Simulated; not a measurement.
A relaxation computed with an electronic-structure code, from input to last step.

```yaml
crystal:
  lattice:
    - [3.4519, -1.64975, 0.0]
    - [3.4519, 1.64975, 0.0]
    - [-3.2677546451, 0.0, 5.7746125565]
  atoms:
    - { symbol: Cu, position: [0.0, 0.0, 0.0], spin: 0.63 }
    - { symbol: Cl, position: [0.7246, 0.7246, 0.2294], spin: 0.19 }
    - { symbol: Cl, position: [0.2754, 0.2754, 0.7706], spin: 0.19 }
basis:
  ecutwfc: 500
kpoints:
  mp_grid: { grid: [10, 10, 6] }
hamiltonian:
  xc: r2scan
scf:
  occupations: { method: gaussian, width: 0.02 }
output:
  forces: true
  stress: true
  eigenvalues: true
  populations: true
magnetization:
  spin_polarized: true
relax:
  adjacent_minimum: "off"
  f_tol: 0.005
  max_steps: 80
  cell: { stress_tol: 0.05 }
```

```bash
dft run input.yaml --threads 1 --pin off --max-ram 2560MiB --backend cpu --events-out ev --progress --plain --runs-dir out
```

Level of theory: DFT r2SCAN, scalar-relativistic, plane waves, PAW.

Of 7 frames 7 are shown, positions in Å and forces in eV/Å; the SCF threshold varies from step to step. Steps run on the plane waves of an earlier cell, with a Pulay correction in the pressure. The basis is chosen afresh for the last frame, the zero of the energies, and at times for earlier ones too; energy and pressure step there, also at an unchanged geometry.

```xyz
3
Lattice="3.4519 -1.6498 0.0000 3.4519 1.6498 0.0000 -3.2678 0.0000 5.7746" Properties=species:S:1:pos:R:3:forces:R:3 pbc="T T T" step=1 free_energy_over_end_meV_per_atom=3.36 pressure_GPa=1.43
Cu    0.0000    0.0000    0.0000    0.0000    0.0000    0.0000
Cl    4.2529    0.0000    1.3247    0.0800    0.0000    0.2292
Cl   -0.6168    0.0000    4.4499   -0.0800    0.0000   -0.2292
3
Lattice="3.4791 -1.6481 -0.0050 3.4791 1.6481 -0.0050 -3.3018 0.0000 5.8400" Properties=species:S:1:pos:R:3:forces:R:3 pbc="T T T" step=2 free_energy_over_end_meV_per_atom=0.85 pressure_GPa=0.52
Cu    0.0000    0.0000    0.0000    0.0000    0.0000    0.0000
Cl    4.2781    0.0000    1.3402    0.0160    0.0000    0.0481
Cl   -0.6217    0.0000    4.4899   -0.0160    0.0000   -0.0481
3
Lattice="3.4929 -1.6551 -0.0037 3.4929 1.6551 -0.0037 -3.3128 0.0000 5.9106" Properties=species:S:1:pos:R:3:forces:R:3 pbc="T T T" step=3 free_energy_over_end_meV_per_atom=0.37 pressure_GPa=-0.02
Cu    0.0000    0.0000    0.0000    0.0000    0.0000    0.0000
Cl    4.2875    0.0000    1.3453    0.0003    0.0000    0.0032
Cl   -0.6145    0.0000    4.5579   -0.0003    0.0000   -0.0032
3
Lattice="3.4891 -1.6538 -0.0018 3.4891 1.6538 -0.0018 -3.3060 0.0000 5.9344" Properties=species:S:1:pos:R:3:forces:R:3 pbc="T T T" step=4 free_energy_over_end_meV_per_atom=0.31 pressure_GPa=-0.05
Cu    0.0000    0.0000    0.0000    0.0000    0.0000    0.0000
Cl    4.2832    0.0000    1.3501   -0.0057    0.0000   -0.0069
Cl   -0.6109    0.0000    4.5806    0.0057    0.0000    0.0069
3
Lattice="3.4773 -1.6534 0.0037 3.4773 1.6534 0.0037 -3.2856 0.0000 5.9542" Properties=species:S:1:pos:R:3:forces:R:3 pbc="T T T" step=5 free_energy_over_end_meV_per_atom=0.25 pressure_GPa=0.01
Cu    0.0000    0.0000    0.0000    0.0000    0.0000    0.0000
Cl    4.2653    0.0000    1.3587    0.0001    0.0000    0.0018
Cl   -0.5963    0.0000    4.6029   -0.0001    0.0000   -0.0018
3
Lattice="3.4727 -1.6535 0.0067 3.4727 1.6535 0.0067 -3.2762 0.0000 5.9630" Properties=species:S:1:pos:R:3:forces:R:3 pbc="T T T" step=6 free_energy_over_end_meV_per_atom=0.25 pressure_GPa=0.01
Cu    0.0000    0.0000    0.0000    0.0000    0.0000    0.0000
Cl    4.2580    0.0000    1.3634    0.0009    0.0000    0.0018
Cl   -0.5888    0.0000    4.6131   -0.0009    0.0000   -0.0018
3
Lattice="3.4727 -1.6535 0.0067 3.4727 1.6535 0.0067 -3.2762 0.0000 5.9630" Properties=species:S:1:pos:R:3:forces:R:3 pbc="T T T" step=7 free_energy_over_end_meV_per_atom=0.00 pressure_GPa=0.02
Cu    0.0000    0.0000    0.0000    0.0000    0.0000    0.0000
Cl    4.2580    0.0000    1.3634    0.0009    0.0000    0.0018
Cl   -0.5888    0.0000    4.6131   -0.0009    0.0000   -0.0018
```

It took 8.2 min on 1 thread of Arm Neoverse V2, on a shared host, peak memory 0.91 GiB.

The state reached may not be the lowest one. The cell holds layers, and r2SCAN describes their binding at middle range but leaves out its long-range dispersion part.